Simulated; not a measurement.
# Nb (Im-3m): notebook, part 2 of 2

Earlier steps stand in the parts before.

## (5) Relaxation of cell and atoms, PBE+D3(BJ)

Input file input.yaml:

```yaml
crystal:
  lattice:
    - [-1.66395, 1.66395, 1.66395]
    - [1.66395, -1.66395, 1.66395]
    - [1.66395, 1.66395, -1.66395]
  atoms:
    - { symbol: Nb, position: [0.0, 0.0, 0.0] }
kpoints:
  mp_grid: { grid: [11, 11, 11] }
scf:
  occupations: { method: fermi_dirac, width: 0.05 }
hamiltonian:
  xc: pbe
  dispersion: d3bj
  pseudopotentials: { kind: all_electron, lapw: { basis_error: 0.001 } }
output:
  forces: true
  stress: true
relax:
  f_tol: 0.005
  max_steps: 60
  cell: {}
```

Potentials or basis: all-electron LAPW, scalar-relativistic.

On the command line:

```console
> dft run input.yaml --threads 1 --pin off --max-ram 3072MiB --backend cpu --events-out ev --progress --plain --runs-dir out
```

What it wrote:

```text
Warning: RAYON_NUM_THREADS=1 ignored (pool sized by the plan → 1); use --threads N
The last accepted step is kept in <dir> (removed where the run ends without a failure and the disk answers)
LAPW: plane waves up to 7.790 Å⁻¹, error target 1.0e-3 eV per atom; small_component_spin mean_spin; Nb in spheres of 1.398 Å, 29 of its electrons in bands, Dirac shells [] (how accurate: hamiltonian.pseudopotentials.lapw.basis_error, Limitations)
Engine: dft, aarch64-unknown-linux-gnu
Pseudopotentials: kind: all_electron
Pseudopotential: Nb, LAPW, valence charge 29, lapw/all_electron/scalar/gaussian/Nb, Koelling and Harmon's equation, gaussian nucleus
Functional definition: PBE
  parameter kappa = 0.804
  parameter beta = 0.06672455060314922
  exchange = pbe_x(kappa = kappa, mu = beta*pi^2/3)
  correlation = pbe_c(beta = beta)
Crystal: 1 atoms, lattice volume = 18.428 Å³
Basis set: ecut = 231.23226919799532 eV, 141 PW (Γ), exchange–correlation at level 2
Bands: 19, of which v1, the nominal top of the filled ones, is band 15 counted from 1 (14 counted from 0)
Symmetry: 48 space group operations
Space group: Im-3m (ITA 229), of the structure as read, at distance tolerance 2.6e-5 Å
k-points: 56 of 1331
Non-local potential: Nb, projectors of the file, none
Initial density: superposition of atomic densities (chi_scale 0.1, normalization cell)
Initial wavefunctions: plane waves of lowest kinetic energy (no species holds an atomic orbital)
Functional: x = pbe(κ = 0.804, μ = 0.2195149727645171), c = pbe(β = 0.06672455060314922)
iter 1 solved again at ethr=1.07e-3 eV; its pass at ethr=1.00e-1 eV (dr2=3.11e-1 eV) is discarded
SCF iter   1: F=—  HF=-103946.898033 eV  |F-HF|=—  |Δ(HF+E_count)|=         —  Δρ=4.71e-2  dr2=3.12e-1  ethr=1.07e-3  ⟨swp⟩=2.3  Hψ=6495  notcnv=0
preconditioner: auto → none  [insulator: Δε(μ)=0.110 eV  Ē_g=7.725 eV  σ=0.050 eV  W_gap=0.50  n_scr=12 (ndim 8)  ℏωp=19.3 eV  f_vac=0.000  D(μ)=0.96/eV (n_scr^D=12)  ε∞_Penn≈7.3]
iter 2 solved again at ethr=5.89e-5 eV; its pass at ethr=1.07e-3 eV (dr2=1.71e-2 eV) is discarded
SCF iter   2: F=—  HF=-103946.442155 eV  |F-HF|=—  |Δ(HF+E_count)|=   4.56e-1  Δρ=1.21e-2  dr2=1.71e-2  ethr=5.89e-5  ⟨swp⟩=2.0  Hψ=5423  notcnv=0
SCF iter   3: F=—  HF=-103946.434299 eV  |F-HF|=—  |Δ(HF+E_count)|=         —  Δρ=4.22e-3  dr2=1.87e-3  ethr=5.89e-5  ⟨swp⟩=2.0  Hψ=3062  notcnv=0
the basis was enlarged: its passes take 105.9 KiB over the memory plan, 1 of 1 planned eigensolver slots
SCF iter   4: F=—  HF=-103946.434514 eV  |F-HF|=—  |Δ(HF+E_count)|=   2.15e-4  Δρ=5.49e-4  dr2=2.56e-5  ethr=6.44e-6  ⟨swp⟩=2.0  Hψ=3067  notcnv=0
SCF iter   5: F=—  HF=-103946.434536 eV  |F-HF|=—  |Δ(HF+E_count)|=   2.24e-5  Δρ=5.30e-5  dr2=2.64e-7  ethr=8.83e-8  ⟨swp⟩=2.0  Hψ=3066  notcnv=0
SCF iter   6: F=-103946.434537 eV  HF=-103946.434537 eV  |F-HF|=6.55e-10  |Δ(HF+E_count)|=   2.56e-7  Δρ=1.85e-6  dr2=4.94e-10  ethr=9.11e-10  ⟨swp⟩=2.1  Hψ=3076  notcnv=0
SCF 1 converged in 6 iterations: F = -103946.434537 eV  dr2 = 4.94e-10
relax step   1: F+E_penalty+E_count = -103946.43453658 eV  Δ(F+E_penalty+E_count) = +0.000e0 eV  max|allowed force component| = 0.000e0 eV/Å  Δτ_max = 0.0000 Å  P = -8.547 GPa  Ω = 18.428 Å³  (6 SCF iters, accepted)
Crystal: 1 atoms, lattice volume = 15.862 Å³
Basis set: ecut = 255.54012423434312 eV, 141 PW (Γ), exchange–correlation at level 2
Initial density: handed on by an earlier stage of this run
Initial wavefunctions: those handed on with the density
iter 1 solved again at ethr=2.03e-5 eV; its pass at ethr=1.00e-1 eV (dr2=5.88e-3 eV) is discarded
SCF iter   1: F=—  HF=-103946.377679 eV  |F-HF|=—  |Δ(HF+E_count)|=         —  Δρ=7.09e-3  dr2=5.89e-3  ethr=2.03e-5  ⟨swp⟩=3.9  Hψ=5622  notcnv=0
[... 13 lines left out ...]
preconditioner: auto → Kerker (q_TF=auto, 2.966 Å⁻¹)  [metal: Δε(μ)=0.057 eV  Ē_g=7.837 eV  σ=0.050 eV  W_gap=0.28  n_scr=12 (ndim 8)  ℏωp=19.8 eV  f_vac=0.000  D(μ)=1.84/eV (n_scr^D=18)]
SCF iter   2: F=—  HF=-103946.460378 eV  |F-HF|=—  |Δ(HF+E_count)|=   6.59e-3  Δρ=1.87e-3  dr2=6.00e-4  ethr=1.12e-5  ⟨swp⟩=2.0  Hψ=3065  notcnv=0
SCF iter   3: F=—  HF=-103946.460000 eV  |F-HF|=—  |Δ(HF+E_count)|=   3.79e-4  Δρ=9.91e-4  dr2=1.92e-4  ethr=2.07e-6  ⟨swp⟩=2.0  Hψ=3068  notcnv=0
SCF iter   4: F=—  HF=-103946.459963 eV  |F-HF|=—  |Δ(HF+E_count)|=   3.69e-5  Δρ=4.26e-4  dr2=3.88e-5  ethr=6.60e-7  ⟨swp⟩=2.0  Hψ=3065  notcnv=0
iter 5 solved again at ethr=6.95e-9 eV; its pass at ethr=1.34e-7 eV (dr2=2.01e-6 eV) is discarded
SCF iter   5: F=—  HF=-103946.459965 eV  |F-HF|=—  |Δ(HF+E_count)|=   2.75e-6  Δρ=1.01e-4  dr2=2.01e-6  ethr=6.95e-9  ⟨swp⟩=2.0  Hψ=5178  notcnv=0
SCF iter   6: F=-103946.459966 eV  HF=-103946.459966 eV  |F-HF|=1.45e-8  |Δ(HF+E_count)|=   1.24e-7  Δρ=1.85e-5  dr2=4.24e-8  ethr=6.94e-9  ⟨swp⟩=2.0  Hψ=3065  notcnv=0
SCF 3 converged in 6 iterations: F = -103946.459966 eV  dr2 = 4.24e-8
relax step   3: F+E_penalty+E_count = -103946.45996559 eV  Δ(F+E_penalty+E_count) = -2.543e-2 eV  max|allowed force component| = 0.000e0 eV/Å  Δτ_max = 0.0000 Å  P = -0.867 GPa  Ω = 17.585 Å³  (6 SCF iters, accepted)
Crystal: 1 atoms, lattice volume = 17.500 Å³
Basis set: ecut = 239.34092429467987 eV, 141 PW (Γ), exchange–correlation at level 2
iter 1 solved again at ethr=7.22e-9 eV; its pass at ethr=1.00e-1 eV (dr2=2.09e-6 eV) is discarded
SCF iter   1: F=—  HF=-103946.460214 eV  |F-HF|=—  |Δ(HF+E_count)|=         —  Δρ=2.09e-4  dr2=6.11e-6  ethr=7.22e-9  ⟨swp⟩=5.2  Hψ=5702  notcnv=0
preconditioner: auto → Kerker (q_TF=auto, 2.968 Å⁻¹)  [metal: Δε(μ)=0.018 eV  Ē_g=7.839 eV  σ=0.050 eV  W_gap=0.09  n_scr=12 (ndim 8)  ℏωp=19.8 eV  f_vac=0.000  D(μ)=1.92/eV (n_scr^D=18)]
SCF iter   2: F=—  HF=-103946.460200 eV  |F-HF|=—  |Δ(HF+E_count)|=   1.38e-5  Δρ=7.65e-5  dr2=1.00e-6  ethr=7.22e-9  ⟨swp⟩=2.9  Hψ=3183  notcnv=0
SCF iter   3: F=—  HF=-103946.460199 eV  |F-HF|=—  |Δ(HF+E_count)|=   7.10e-7  Δρ=4.03e-5  dr2=3.15e-7  ethr=3.46e-9  ⟨swp⟩=2.0  Hψ=3065  notcnv=0
SCF iter   4: F=-103946.460199 eV  HF=-103946.460199 eV  |F-HF|=2.85e-9  |Δ(HF+E_count)|=   6.94e-8  Δρ=1.77e-5  dr2=6.61e-8  ethr=1.09e-9  ⟨swp⟩=2.0  Hψ=3065  notcnv=0
SCF 4 converged in 4 iterations: F = -103946.460199 eV  dr2 = 6.61e-8
relax step   4: F+E_penalty+E_count = -103946.46019894 eV  Δ(F+E_penalty+E_count) = -2.334e-4 eV  max|allowed force component| = 0.000e0 eV/Å  Δτ_max = 0.0000 Å  P = -0.009 GPa  Ω = 17.500 Å³  (4 SCF iters, accepted)
iter 1 solved again at ethr=1.01e-10 eV; its pass at ethr=1.00e-1 eV (dr2=2.94e-8 eV) is discarded
SCF iter   1: F=—  HF=-103946.460199 eV  |F-HF|=—  |Δ(HF+E_count)|=         —  Δρ=1.29e-5  dr2=2.39e-8  ethr=1.01e-10  ⟨swp⟩=6.8  Hψ=6605  notcnv=0
preconditioner: auto → Kerker (q_TF=auto, 2.968 Å⁻¹)  [metal: Δε(μ)=0.020 eV  Ē_g=7.840 eV  σ=0.050 eV  W_gap=0.10  n_scr=12 (ndim 8)  ℏωp=19.8 eV  f_vac=0.000  D(μ)=1.92/eV (n_scr^D=18)]
SCF iter   2: F=-103946.460199 eV  HF=-103946.460199 eV  |F-HF|=1.82e-9  |Δ(HF+E_count)|=   9.29e-8  Δρ=8.98e-6  dr2=1.27e-8  ethr=8.24e-11  ⟨swp⟩=2.0  Hψ=3065  notcnv=0
SCF 5 converged in 2 iterations: F = -103946.460199 eV  dr2 = 1.27e-8
relax step   5: F+E_penalty+E_count = -103946.46019929 eV  Δ(F+E_penalty+E_count) = -3.500e-7 eV  max|allowed force component| = 0.000e0 eV/Å  Δτ_max = 0.0000 Å  P = -0.009 GPa  Ω = 17.500 Å³  stress off target by 8.89e-3 GPa  SCF on the basis re-selected at this cell (its energy is not comparable with the rows above)  (2 SCF iters)
basis re-selected at this cell: Δ(F+E_penalty+E_count) = -3.500e-7 eV, ΔP = +0.000 GPa vs the last step (what re-selecting the basis moved, after the strain that the cell walked since its last selection, with what the two solves' SCF thresholds leave and, on support functions, any second-order correction that the steps lacked; it is no measure of the basis error at this ecutwfc). This SCF's stress stands 8.89e-3 GPa from its target on what of the cell is left free (relax.cell.stress_tol is 5.00e-2 GPa) and its largest allowed force component is 0.00e0 eV/Å (relax.f_tol is 5.00e-3 eV/Å): within both
SCF converged after 2 iterations
Free energy (F): -103946.460199 eV
Harris-Foulkes:  -103946.460199 eV  (|F-HF|=1.82e-9)
Internal energy: -103946.444537 eV  (E = F + TS)
E sigma→0 (E₀):  -103946.452368 eV
Entropy (-TS):   -0.015662 eV (-15.662 meV/atom)
Fermi energy:    20.555712 eV
--- Per-component energies (eV) ---
  E_band       = -3674.470378
  E_kinetic    = 107542.848687
  E_xc         = -3240.669778
  E_electrostatic = -208247.864944  (all electrons and nuclei)
  E_disp       = -0.758502  (pairwise vdW)
  E_smearing   = -0.015662  (= −TS)
  E_closure    = 0.000000  (closes the sum)
  E_atoms      = -103935.548123  (free atoms, spherical and without spin; not in F)
  Σ components = -103946.460199   (vs F -103946.460199, Δ=0.00e0)
  Basis errors (estimates in eV, not in F): energy 2.4e-4 per atom: plane waves 2.0e-4 (1.1e-4 summed), levels above the bands 2.2e-89, relativity 6.0e-8, radial functions 4.4e-5, core shells 3.9e-7; eigenvalues (radial functions only) 1.8e-6; not estimated: angular momenta, meshes, grids; target (lapw.basis_error) 1.0e-3; muffin-tin radii Nb 1.374 Å
--- Forces (eV/Å), atoms counted from 1 ---
  atom   1  Nb     0.00000000     0.00000000    -0.00000000
  max |Σ_I F_I| component: 1.64e-31 eV/Å
--- Stress (GPa, compression-positive) ---
       -0.008893      -0.000000      -0.000000
       -0.000000      -0.008893       0.000000
       -0.000000       0.000000      -0.008893
  P = ⅓ Tr σ = -0.0089 GPa (-0.089 kbar)
--- Relaxed structure (4 steps of the walk, 3 accepted, 1 SCFs on fresh bases) ---
  F+E_penalty+E_count = -103946.46019929 eV   max|allowed force component| = 0.000e0 eV/Å   (the final SCF, on the basis selected at the relaxed cell)
  cell:  # Å, volume = 17.4996 Å³
    - [-1.635520570203257, 1.635520570203257, 1.635520570203257]
    - [1.635520570203257, -1.635520570203257, 1.635520570203257]
    - [1.635520570203257, 1.635520570203257, -1.635520570203257]
  atoms:
    - { symbol: Nb, position: [0.0, 0.0, 0.0] }
```

Wall time 22 s (1 thread of Arm Neoverse N1, shared host); peak memory 0.25 GiB.

Results:

```yaml
Free_energy: -103946.4602 eV
Relaxed_volume: 17.50 Å³/atom
Relaxed_cell: a = 2.833 Å, b = 2.833 Å, c = 2.833 Å, α = 109.47°, β = 109.47°, γ = 109.47°
Space_group_after_relaxing_to_0.05_Å: Im-3m (No. 229)
Energy_gained_by_relaxing: 25.7 meV/atom
Ionic_steps: 4
Pressure_after_relaxing: 0.0 GPa
```

Step by step:
```tsv
step	energy change (eV)	largest force (eV/Å)	volume (Å³)
1	0.0000	0.0000	18.43
2	-0.0254	0.0000	17.58
3	-0.0257	0.0000	17.50
4	-0.0257	0.0000	17.50
```

Final structure:
```
Nb
1.0
    -1.63552    1.63552    1.63552
     1.63552   -1.63552    1.63552
     1.63552    1.63552   -1.63552
Nb
1
Direct
  0.00000 0.00000 0.00000
```

## (6) Summary

```csv
task,level,cell,k mesh,cutoff (eV),smearing,basis error allowed,mesh quality,gap on the mesh (eV),pressure (GPa)
single point,PBE,as given,6 × 6 × 6,186,fermi-dirac 0.06 eV,0.004 eV/atom,coarse,none,-5.2
single point,PBE,as given,11 × 11 × 11,217,gaussian 0.026 eV,0.001 eV/atom,not flagged,none,-1.7
single point,PBE,as given,11 × 11 × 11,217,gaussian 0.022 eV,0.001 eV/atom,not flagged,none,-1.7
relaxation of cell and atoms,PBE+D3(BJ),relaxed,11 × 11 × 11,-,fermi-dirac 0.05 eV,0.001 eV/atom,not flagged,-,0.0
```

Alike in all rows: potentials or basis all-electron LAPW, scalar-relativistic; no spin polarisation.

Caveats: some runs use coarse meshes; the k mesh is thin for a metal, which can move the energy by tens of meV per atom (some runs).

Compare energies only between runs with the same functional and basis.
